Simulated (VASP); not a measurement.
A run of VASP 6.6.1 is set up as follows.

File POSCAR:

```
CaF2
1.0
    0.1419773057      2.8040517882      2.8040517882
    2.8040517882      0.1419773057      2.8040517882
    2.8040517882      2.8040517882      0.1419773057
Ca F
1 2
Direct
    0.0000000000      0.0000000000      0.0000000000
    0.2500000000      0.2500000000      0.2500000000
    0.7500000000      0.7500000000      0.7500000000
```

File INCAR.step1:

```
SYSTEM = CaF2
ALGO = Normal
EDIFF = 1E-4
ENCUT = 520
GGA = PE
ISMEAR = 0
LASPH = .True.
LCHARG = .False.
LREAL = .False.
LWAVE = .True.
NBANDS = 19
NELM = 100
PREC = Accurate
SIGMA = 0.05
```

File INCAR.step2:

```
SYSTEM = CaF2
ALGO = Normal
EDIFF = 1E-7
ENCUT = 520
ISIF = 2
ISMEAR = 0
ISTART = 1
LASPH = .True.
LCHARG = .False.
LMIXTAU = .True.
LREAL = .False.
LWAVE = .False.
METAGGA = R2SCAN
NBANDS = 19
NELM = 100
PREC = Accurate
SIGMA = 0.05
```

The input KPOINTS:

```
k-points
0
Gamma
  8 8 8
  0 0 0
```

Potentials or basis: VASP PAW PBE potentials, release 64 (Ca_sv, F).

Command:

```bash
$ cat potpaw_PBE.64/Ca_sv/POTCAR potpaw_PBE.64/F/POTCAR > POTCAR
$ cp INCAR.step1 INCAR
$ mpirun -np 1 vasp_std > vasp.out
$ cp INCAR.step2 INCAR
$ mpirun -np 1 vasp_std > vasp.out
```

**Question.** What does it give for the band gap on the k mesh?

**Answer.** 7.96 eV, indirect (least direct gap 8.15 eV).

**Question.** Estimate the pressure.

**Answer.** 0.1 GPa.

**Question.** Estimate the largest force.

**Answer.** 0.177 eV/Å.

Forces on the atoms (eV/Å):
```
Ca   0.000  0.000  0.000
F   -0.102 -0.102 -0.102
F    0.102  0.102  0.102
```

Caveat: the PAW data sets were made with another functional, which shifts forces and pressure a little. r2SCAN opens gaps a little over a GGA but as a rule still falls short of measured ones.

The r2SCAN single point behind this (3 atoms in its input) needed 3.9 min (wall time) on one MPI rank of Intel Xeon Platinum 8259CL (Skylake/Cascade Lake). The host was shared, so the time is rough.
